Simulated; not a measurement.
**What moves the field gradients of FeSi2: positions, functional or spin?**

Cell of run 1: an entry of the Crystallography Open Database (COD), ions relaxed with PBE at fixed cell.

```
CELL_PARAMETERS angstrom
2.68400 0.00000 0.00000
0.00000 2.68400 0.00000
0.00000 0.00000 5.12800
ATOMIC_POSITIONS crystal
Fe 0.00000 0.00000 0.00000
Si 0.50000 0.50000 0.27293
Si 0.50000 0.50000 0.72707
```

Atoms are numbered from 1 in the order listed; like atoms form one site, named after its first atom.

All runs are DFT with the program (plane waves and PAW, scalar-relativistic unless spin–orbit coupling is named, Γ-centred meshes, Fermi–Dirac smearing where given) in this cell. Start moments of run 1 as typed (μB): 3 on each Fe, none on the rest.

Run 1: PBE, with a start moment, atoms relaxed; 420 eV, 17×17×9 k-points, smearing 0.05 eV.
Run 2: r2SCAN, with a start moment, at the relaxed atoms; 500 eV, 17×17×9 k-points, smearing 0.05 eV.
Run 3: LDA, with a start moment, at the relaxed atoms; 420 eV, 17×17×9 k-points, smearing 0.05 eV.

```csv
run,Fe V_zz (η),Si V_zz (η),absolute moment (μB)
1,-4.11 (0.00),-2.88 (0.00),0.0
2,?,?,?
3,-3.87 (0.00),-2.88 (0.00),0.0
```

V_zz in 10²¹ V/m².

(1) Estimate the row of run 2.

## Answers

(1) Fe: -5.00 (0.00); Si: -2.97 (0.00); absolute moment (μB): 0.2. It lies nearest to run 1, from whose tensors on these sites it differs by 0.89 at most (largest principal value of the difference, on Fe). The absolute moment differs between the runs, so they don't all stand in one spin state.

With these PAW files V_zz is typically within 2 to 3 % of all-electron values, but misses above 10 % occur on Fe. The magnetic order is the one that the run reached from its start moments, not necessarily the measured one (the real compound may not order at all). In run 2 the program didn't check the stability of the electronic state in full, so a lower one may lie near. In runs 1, 2, 3 there is no gap above 0.1 eV, so the gradients can move by 10 % or more with the k-mesh. In runs 1, 3 the start moments die out. In runs 2, 3 the atoms aren't at the calculated equilibrium (largest force 0.33, 0.37 eV/Å). The cell isn't the equilibrium one in run 3 (calculated pressure -6 GPa), and the entry's cell may itself be off. Run 2: The run lost most of its start moments on Fe; a state with other moments may lie lower.

Cost: 3 timed runs behind this (inputs of 3 atoms) took 5.4 to 17 s of wall time each, on 4 threads of Intel Xeon 6975P-C (Granite Rapids). Launch command: `dft run input.yaml --threads 4 --pin off --max-ram 10240MiB --backend cpu --events-out ev --progress --plain --runs-dir out`. The hosts were shared, so the times are rough. The program was a development build.
